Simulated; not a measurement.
The system is Co3Sn2S2.

```xyz
7
Lattice="2.6787 1.5465 4.3758 -2.6787 1.5465 4.3758 0.0000 -3.0931 4.3758" Properties=species:S:1:pos:R:3 pbc="T T T"
Sn    0.0000    0.0000    0.0000
Sn    0.0000    0.0000    6.5637
Co   -1.3393    0.7733    2.1879
Co    1.3393    0.7733    2.1879
Co    0.0000   -1.5465    2.1879
S     0.0000    0.0000    9.4123
S     0.0000    0.0000    3.7151
```

Base run:

```yaml
Program: an electronic-structure code
Functional: PBEsol
Potentials_or_basis: built-in PAW
Cutoff: "420 eV (not typed: the program's choice for these potentials)"
k_mesh: 5 × 5 × 5
Occupations: fermi-dirac, width 0.05 eV
Spin: collinear spin, ferromagnetic start
Starting_moments: "[0.0, 0.0, 1.5, 1.5, 1.5, 0.0, 0.0] μB"
Fixed_moment: 4.5 μB
```

Its results: pressure 1.3 GPa; site moments Sn +0.06, +0.05; Co +1.31; S +0.09 μB; largest force 0.231 eV/Å.

Question: The run is repeated on the same cell with these changes: fixed moment from 4.5 μB to 3 μB; moments at the start from [0.0, 0.0, 1.5, 1.5, 1.5, 0.0, 0.0] to [0.0, 0.0, 1.0, 1.0, 1.0, 0.0, 0.0]. What comes out?

Answer: Pressure -2.1 GPa; site moments Sn +0.01; Co +0.95; S +0.04 μB; largest force 0.272 eV/Å.

Caveats: the total moment is fixed, so each spin has its own Fermi level; the PAW data sets come from PBE, with cores solved anew for the run's functional, which leaves a small shift of forces and pressure; the thresholds are loose for stress.

Cost: of two timed runs behind this (PBEsol single point; inputs of 7 atoms), the shorter took 7.2 s of wall time and the longer 7.6 s, on 4 threads of Arm Neoverse V1. Launch command: `dft run input.yaml --threads 4 --pin off --max-ram 11264MiB --backend cpu --events-out ev --progress --plain --runs-dir out`. The hosts were shared, so the times are rough. The program was a development build.
